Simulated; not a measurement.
Runs of the program on ThSi2. Symmetry: P6/mmm, No. 191, hexagonal system. Conventional cell: a = 3.985 Å, b = 3.985 Å, c = 4.220 Å, α = 90.00°, β = 90.00°, γ = 120.00°. Around Th (site symmetry 6/mmm) lie 12 Si at 3.12 Å. Si (site symmetry -6m2) has 3 Si at 2.30 Å as nearest neighbours.

```tsv
task	level	spin	U	cell	cutoff (eV)	smearing	hubbard projectors	double counting	gap on the mesh (eV)	pressure (GPa)	largest force (eV/Å)
electron localisation function	PBE+D3(BJ)-ATM+U	SOC, no magnetisation	Th f U = 6 eV	as given	420	methfessel-paxton 0.05 eV	atomic	fll (the default)	none	(a)	-
density of states	r2SCAN+rVV10	off	-	atoms moved at random, drawn with an rms of 0.05 Å	500	fermi-dirac 0.05 eV	-	-	none	5.9	0.33
single point	PBE	off	-	as given	420	fermi-dirac 0.05 eV	-	-	none	6.9	-
projected density of states	revPBE+D3(BJ)-ATM+U	non-collinear, ferromagnetic start, SOC	Th f U = 5 eV	cell strained at random at fixed volume	420	fermi-dirac 0.1 eV	ortho-atomic (the default)	fll (the default)	none	5.1	0.23
atomic charges	PBEsol+D4	non-collinear, random start	-	atoms moved at random, drawn with an rms of 0.15 Å	420	gaussian 0.15 eV	-	-	none	2.9	1.89
relaxation of the atoms	PBEsol	off	-	atoms relaxed from: atoms moved at random, drawn with an rms of 0.15 Å	420	methfessel-paxton 0.1 eV	-	-	-	3.5	-
single point	r2SCAN+D4	off	-	volume scaled by 1.15	500	methfessel-paxton 0.1 eV	-	-	none	-9.2	-
```

Alike in all rows: potentials or basis built-in PAW; k mesh 8 × 8 × 6.

Question: Estimate the missing entries.

Answer: (a) 12.9.

Caveats: pairwise dispersion overbinds metals, which lowers pressure and volume (some runs); spin-orbit coupling is left out, which moves the levels of the heavy elements (some runs); the PAW data sets come from PBE, with cores solved anew for the run's functional, which leaves a small shift of forces and pressure (some runs); the magnetic or orbital state may not be the lowest (some runs); the U is typed as a test and isn't derived for this compound (some runs); the starting moments weren't kept (some runs); the thresholds are loose for stress (some runs).

A k mesh can miss the band edges, and rows without SOC leave out spin-orbit coupling on Th.

A gap of «none» marks a metal or a gap under the smearing width.

Time and hardware: 7 timed runs behind this (inputs of 3 atoms) took 1.2 s to 3.1 min of wall time each (median 20 s), on 2 threads of Intel Xeon Platinum 8488C (Sapphire Rapids). For example: PBE single point, 1.2 s; r2SCAN+D4 single point, 2.5 s; PBEsol relaxation, 20 s. Launch command: `dft run input.yaml --threads 2 --pin off --max-ram 5120MiB --backend cpu --events-out ev --progress --plain --runs-dir out`. Each time covers all that its run computed. The hosts were shared, and the program was a development build.
